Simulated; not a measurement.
**TaSe2: phonons with PBE**

TaSe2:

```xyz
3
Lattice="3.5098 0.0000 0.0000 -1.7549 3.0396 0.0000 0.0000 0.0000 6.5996" Properties=species:S:1:pos:R:3 pbc="T T T"
Ta    0.0000    0.0000    0.0000
Se    0.0000    2.0264    1.6275
Se    1.7549    1.0132    4.9721
```

The cell is a database's computed one.

* Program: an electronic-structure code
* Task: phonons
* Functional: PBE
* Potentials or basis: all-electron LAPW, scalar-relativistic
* Cutoff: 294 eV (chosen from the basis error)
* Basis error allowed: 0.002 eV/atom
* k mesh: 9 × 9 × 4
* Occupations: fermi-dirac, width 0.05 eV
* Spin: no spin polarisation

```
Largest force                 : 0.309 eV/Å
Band gap on the k mesh        : none (metal or under the smearing width)
Highest phonon frequency at Γ : 260 cm⁻¹
```

Forces in eV/Å, atoms in the order of the input:
```
Ta   0.000  0.000  0.000
Se   0.000  0.000  0.309
Se   0.000  0.000 -0.309
```

Levels at points of the mesh, in eV from the Fermi level:
| k point | band 43 | band 44 | band 45 | band 46 | band 47 | band 48 | band 49 | band 50 |
| --- | --- | --- | --- | --- | --- | --- | --- | --- |
| (0.00, 0.00, 0.00) | -1.32 | -0.14 | -0.14 | -0.04 | 0.15 | 0.15 | 3.88 | 3.88 |
| (0.00, 0.00, -0.50) | -3.17 | -0.23 | -0.23 | 0.15 | 0.15 | 0.70 | 4.10 | 4.10 |

Phonon frequencies in cm⁻¹ (negative: imaginary):
| q point | frequencies |
| --- | --- |
| (0.000, 0.000, 0.000) | 0 0 0 123 123 152 152 218 260 |

Wall time 4.3 min on 2 threads of Intel(R) Xeon(R) Processor @ 2.70GHz (shared host), peak memory 0.82 GiB.

Caveat: a metal's response needs a denser mesh. Spin-orbit coupling is left out, which matters for the levels of Ta.
